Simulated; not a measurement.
# Lattice vibrations of Cr$_{3}$Ge at Γ

Method: DFT PBE, scalar-relativistic, plane waves, PAW. Plane waves to 420 eV; Γ-centred k mesh 8×8×8; Fermi-Dirac smearing of 0.15 eV. No spin polarisation. Phonons by linear response, acoustic sum rule imposed.

The cell, relaxed at this level:
```xyz
8
Lattice="4.5864 0.0000 0.0000 0.0000 4.5864 0.0000 0.0000 0.0000 4.5864" Properties=species:S:1:pos:R:3 pbc="T T T"
Cr    1.1466    0.0000    2.2932
Cr    3.4398    0.0000    2.2932
Cr    0.0000    2.2932    1.1466
Cr    0.0000    2.2932    3.4398
Cr    2.2932    3.4398    0.0000
Cr    2.2932    1.1466    0.0000
Ge    0.0000    0.0000    0.0000
Ge    2.2932    2.2932    2.2932
```

It was relaxed at this level from a Materials Project cell. In a metal, frequencies depend on the k mesh and the smearing, soft modes most.

Question: Is this structure stable against zone-centre distortions?

Answer: Yes, at Γ: no optical mode is imaginary. Strains and other wave vectors aren't tested by this run.

Question: List the optical modes at Γ (i marks imaginary ones).

Answer:
```csv
frequency (cm⁻¹),degeneracy
150,3
195,3
245,1
253,2
272,3
272,3
276,3
313,3
```

The PBE phonon run behind this took 33 min (wall time) on one thread of Intel Xeon at 2.5 GHz (Skylake/Cascade Lake), with a peak memory of 2.3 GiB. The command was `dft run input.yaml --threads 1 --pin off --max-ram 2560MiB --backend cpu --events-out ev --progress --plain --runs-dir out`. The host was shared with other jobs. The program was a development build.
